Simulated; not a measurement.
A plane-wave DFT run (scalar-relativistic PAW potentials unless the input names others): input and command.

```yaml
crystal:
  lattice:
    - [4.4567549423, 0.0, 0.0]
    - [-2.2283774711, 3.8596629985, 0.0]
    - [0.0, 0.0, 7.0818566828]
  atoms:
    - { symbol: "Y", position: [0.0, 0.0, 0.0012] }
    - { symbol: "Y", position: [0.0, 0.0, 0.5012] }
    - { symbol: Ge, position: [0.3333333333, 0.6666666667, 0.298] }
    - { symbol: Ge, position: [0.6666666667, 0.3333333333, 0.798] }
    - { symbol: Au, position: [0.3333333333, 0.6666666667, 0.7] }
    - { symbol: Au, position: [0.6666666667, 0.3333333333, 0.2] }
basis:
  ecutwfc: 420
kpoints:
  mp_grid: { grid: [9, 9, 6] }
hamiltonian:
  xc: pbesol
scf:
  occupations: { method: gaussian, width: 0.1 }
  algorithm: density_mixing
output:
  forces: true
  eigenvalues: true
  stress: true
```

```bash
dft run input.yaml --threads 1 --pin off --max-ram 1331MiB --backend cpu --events-out ev --progress --plain --runs-dir out
```

Abridged log:
```
Basis set: ecut = 420 eV, 2345 PW (Γ), exchange–correlation on 60×60×96 points (8 copies of the dense FFT grid, shifted against one another)
Bands: 53, of which v1, the nominal top of the filled ones, is band 44 counted from 1 (43 counted from 0)
Symmetry: 12 space group operations
k-points: 48 of 486 (time reversal used)
SCF iter   1: F=—  HF=-42116.737351 eV  |F-HF|=—  |Δ(HF+E_count)|=         —  Δρ=3.15e-3  dr2=8.92e-3  ethr=1.77e-3  ⟨swp⟩=6.0  Hψ=8353  notcnv=0
SCF iter   2: F=—  HF=-42116.737792 eV  |F-HF|=—  |Δ(HF+E_count)|=   4.41e-4  Δρ=1.64e-3  dr2=2.25e-3  ethr=1.01e-5  ⟨swp⟩=2.1  Hψ=4504  notcnv=0
SCF iter   3: F=—  HF=-42116.737444 eV  |F-HF|=—  |Δ(HF+E_count)|=   3.48e-4  Δρ=4.39e-4  dr2=1.77e-4  ethr=2.56e-6  ⟨swp⟩=2.1  Hψ=3505  notcnv=0
automatic band count: iteration 3 solves 52 bands in place of 53: the levels show a gap, and the empty bands left out lie too high to hold charge; the band table lists the bands solved (type scf.n_extra_bands for more)
SCF iter   4: F=—  HF=-42116.737397 eV  |F-HF|=—  |Δ(HF+E_count)|=   4.72e-5  Δρ=1.20e-4  dr2=1.27e-5  ethr=2.02e-7  ⟨swp⟩=2.0  Hψ=4055  notcnv=0
SCF iter   5: F=—  HF=-42116.737349 eV  |F-HF|=—  |Δ(HF+E_count)|=   4.80e-5  Δρ=3.68e-5  dr2=1.37e-6  ethr=1.45e-8  ⟨swp⟩=2.0  Hψ=3244  notcnv=0
SCF iter   6: F=—  HF=-42116.737349 eV  |F-HF|=—  |Δ(HF+E_count)|=   2.59e-7  Δρ=1.32e-5  dr2=2.86e-7  ethr=1.56e-9  ⟨swp⟩=3.0  Hψ=4449  notcnv=0
SCF iter   7: F=-42116.737349 eV  HF=-42116.737349 eV  |F-HF|=7.17e-9  |Δ(HF+E_count)|=   2.10e-8  Δρ=4.16e-6  dr2=2.19e-8  ethr=1.14e-10  ⟨swp⟩=7.2  Hψ=8481  notcnv=0
SCF 1 converged in 7 iterations: F = -42116.737349 eV  dr2 = 2.19e-8
SCF converged after 7 iterations
Free energy (F): -42116.737349 eV
Harris-Foulkes:  -42116.737349 eV  (|F-HF|=7.17e-9)
Internal energy: -42116.734801 eV  (E = F + TS)
E sigma→0 (E₀):  -42116.736075 eV
Entropy (-TS):   -0.002548 eV (-0.425 meV/atom)
Fermi energy:    14.910208 eV
--- Forces (eV/Å), atoms counted from 1 ---
  atom   1  Y      0.00000000     0.00000000    -0.00249666
  atom   2  Y      0.00000000     0.00000000    -0.00249666
  atom   3  Ge     0.00000000     0.00000000    -0.27080951
  atom   4  Ge     0.00000000     0.00000000    -0.27080951
  atom   5  Au     0.00000000     0.00000000     0.27326671
  atom   6  Au     0.00000000     0.00000000     0.27326671
--- Stress (GPa, compression-positive) ---
       -1.012373       0.000000       0.000000
        0.000000      -1.012373       0.000000
        0.000000       0.000000       1.358674
  P = ⅓ Tr σ = -0.2220 GPa (-2.220 kbar)
```

Apart from outputs and empty bands, the input differs from a reference run on usual settings in scf.algorithm: not typed → "density_mixing". The reference, at the same geometry (not necessarily relaxed), gave pressure -0.22 GPa, largest force 0.273 eV/Å, no gap on the mesh. This run converged in 7 SCF iterations (reference: 7) with an energy at zero smearing within 0.01 meV/atom of the reference's, pressure -0.22 GPa, largest force 0.273 eV/Å, no gap on the mesh.

Run times: of two timed runs behind this (inputs of 6 atoms), the shorter took 26 s of wall time and the longer 27 s, on one thread (processor not recorded). Of these: PBEsol single point, 27 s. The program was a development build.
